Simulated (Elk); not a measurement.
**Band structure of CrSe2**

```yaml
crystal:
  lattice:
    - [2.99617, -1.72889, 0.00000]
    - [2.99617, 1.72889, 0.00000]
    - [-0.95370, 0.00000, 11.73764]
  atoms:
    - { symbol: Cr, position: [0.00000, 0.00000, 0.00000] }
    - { symbol: Se, position: [0.68673, 0.68673, 0.12705] }
    - { symbol: Se, position: [0.31327, 0.31327, 0.87295] }
```

Atoms are numbered in the order listed.

The cell is the one relaxed in the Materials Project (mp-1061769), not relaxed further here; entries there can be hypothetical.

Runs of this kind can end on a higher state of the open shell or of the magnetic order, so this needn't be the ground state of the method.

Computed with DFT, PBE, all-electron APW+lo, Dirac cores, scalar-relativistic bands in Elk 11.2.3 with local patches.

The runs use a Γ-centred 10×10×3 k mesh, Fermi–Dirac smearing of 0.0272 eV, R·Kmax = 8 on the mean sphere radius, lmax = 10, spin-polarised from start moments Cr1 up, ending with a cell moment of 2.16 μB; no run of a second program bears this one out, and levels, gaps and moments can depend on Elk's basis and start.

Points in fractions of the reciprocal vectors of this cell: Γ (0, 0, 0), C (-0.334, 0.334, 0), C2 (-0.666, -0.334, 0), Y2 (-0.5, -0.5, 0), M2 (-0.5, -0.5, 0.5), D (-0.67, -0.33, 0.5), D2 (-0.33, 0.33, 0.5), A (0, 0, 0.5). The path joins them by straight lines in the order Γ–C–C2–Y2–Γ–M2–D–D2–A; legs that retrace an earlier one aren't tabulated. Energies are in eV from the Fermi level.

(1) Is there a gap?

(2) List the levels between -20 and 10 eV at the symmetry points.

Results:

(1) none: bands cross the Fermi level, a metal.

(2) 
Γ spin-up: -13.77, -12.66, -4.69, -2.63 (×2), -1.14 (×2), -1.12, -0.70, 0.93 (×2), 3.00, 3.01, 4.49, 6.24, 6.44, 7.07, 9.49, 9.51, 9.58
Γ spin-down: -13.86, -12.85, -4.37, -1.82 (×2), -1.24, 0.72 (×2), 1.20, 1.21, 1.55, 3.67, 3.68, 4.57, 6.22, 6.63, 7.23, 9.79, 9.80, 9.81
C spin-up: -11.89 (×2), -4.28, -4.12 (×2), -2.71, -2.35 (×2), -0.73, -0.18 (×2), 1.89 (×2), 6.52, 7.66, 7.67, 9.08, 9.84, 9.91
C spin-down: -12.07 (×2), -4.06, -3.89 (×2), -2.77, -1.97 (×2), 1.87, 2.13 (×2), 2.91 (×2), 6.93, 7.93, 7.95, 9.05, 9.86, 9.92
C2 spin-up: -11.89 (×2), -4.28, -4.12 (×2), -2.71, -2.35 (×2), -0.73, -0.18 (×2), 1.89 (×2), 6.52, 7.66, 7.67, 9.08, 9.84, 9.91
C2 spin-down: -12.07 (×2), -4.06, -3.89 (×2), -2.77, -1.97 (×2), 1.87, 2.13 (×2), 2.91 (×2), 6.93, 7.93, 7.95, 9.05, 9.86, 9.92
Y2 spin-up: -12.07, -12.06, -5.33, -4.17, -2.90, -2.62, -1.75, -1.22, -0.92, -0.59, -0.27, 2.50, 2.62, 5.51, 6.16, 7.34, 7.62, 8.77, 9.30
Y2 spin-down: -12.24, -12.23, -5.10, -4.21, -2.28, -1.99, -1.79, -1.02, 0.73, 2.03, 2.38, 3.49, 3.59, 5.88, 6.24, 7.45, 8.07, 8.76, 9.51
M2 spin-up: -12.07, -12.06, -5.33, -4.17, -2.90, -2.62, -1.75, -1.22, -0.92, -0.59, -0.27, 2.50, 2.62, 5.52, 6.17, 7.25, 7.68, 8.79, 9.20
M2 spin-down: -12.24, -12.23, -5.10, -4.21, -2.28, -1.99, -1.79, -1.02, 0.73, 2.03, 2.38, 3.49, 3.59, 5.89, 6.25, 7.34, 8.18, 8.84, 9.23
D spin-up: -11.90, -11.89, -4.29, -4.13, -4.11, -2.71, -2.35 (×2), -0.73, -0.19, -0.18, 1.86, 1.91, 6.53, 7.61, 7.66, 8.93
D spin-down: -12.07, -12.06, -4.07, -3.90, -3.88, -2.77, -1.97, -1.97, 1.87, 2.13, 2.14, 2.89, 2.93, 6.95, 7.88, 7.93, 8.91
D2 spin-up: -11.90, -11.89, -4.29, -4.13, -4.11, -2.71, -2.35 (×2), -0.73, -0.19, -0.18, 1.86, 1.91, 6.53, 7.61, 7.66, 8.93
D2 spin-down: -12.07, -12.06, -4.07, -3.90, -3.88, -2.77, -1.97, -1.97, 1.87, 2.13, 2.14, 2.89, 2.93, 6.95, 7.88, 7.93, 8.91
A spin-up: -13.77, -12.66, -4.69, -2.63 (×2), -1.14 (×2), -1.12, -0.70, 0.93 (×2), 3.00, 3.01, 4.91, 5.28, 6.39, 8.14, 9.24, 9.49, 9.51
A spin-down: -13.86, -12.85, -4.37, -1.82 (×2), -1.25, 0.72 (×2), 1.20, 1.21, 1.56, 3.67, 3.68, 4.90, 5.39, 6.60, 8.35, 9.20, 9.79, 9.80

Run time: the Elk run behind this (3 atoms in its input) took 16 min on one thread (processor not recorded).
